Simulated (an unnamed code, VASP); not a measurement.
One calculation of GaSe, two programs

```xyz
8
Lattice="3.7420 0.0000 0.0000 -1.8710 3.2407 0.0000 0.0000 0.0000 15.9190" Properties=species:S:1:pos:R:3 pbc="T T T"
Se    1.8710    1.0802    6.3676
Se    0.0000    2.1604   14.3271
Se    1.8710    1.0802    1.5919
Se    0.0000    2.1604    9.5514
Ga    1.8710    1.0802   13.1013
Ga    0.0000    2.1604    5.1418
Ga    1.8710    1.0802   10.7772
Ga    0.0000    2.1604    2.8177
```

Alike in both runs: task band structure; functional PBE; k mesh 6 × 6 × 2; occupations fermi-dirac, width 0.05 eV; no spin polarisation.

```csv
,VASP,unnamed code
version,VASP 6.6.1,unnamed code
potentials or method,"VASP PAW PBE potentials, release 64 (Se, Ga_d)",unnamed-code PAW
plane-wave cutoff (eV),520,420
valence electrons in the cell,76,116
```

```tsv
	VASP	unnamed code	unnamed code less VASP
gap on the k mesh at the Fermi level (eV)	1.20	1.21	+0.013
least direct gap on the mesh (eV)	1.20	1.21	+0.013
gap along the band path (eV)	1.20	1.21	+0.013
pressure (GPa)	3.2	3.0	-0.15
largest component of the traceless stress (GPa)	1.82	1.82	0.000
rms of the force components (eV/Å)	0.511	0.519	+0.0084
```

Atom by atom the forces differ by 0.012 eV/Å (rms over components). With one functional, cell and mesh, what is left measures potentials, basis and numerics. The two sets of potentials don't hold the same shells in valence.

Caveats: this functional lacks dispersion, which binds the layers, so the pressure and a relaxed spacing across them are unreliable; forces of over 1 eV/Å show positions far from the minimum, so gaps and moduli don't describe the material at rest.

How long it took:

- unnamed code: 11 s of wall time on 4 threads of an Arm Neoverse V2, started by `dft run input.yaml --threads 4 --pin off --max-ram 11264MiB --backend cpu --events-out ev --progress --plain --runs-dir out`.

Each run was timed once on a shared host, so it is rough. A time includes anything else that the run computed. The unnamed code was a development build. These times show the scale of the cost.
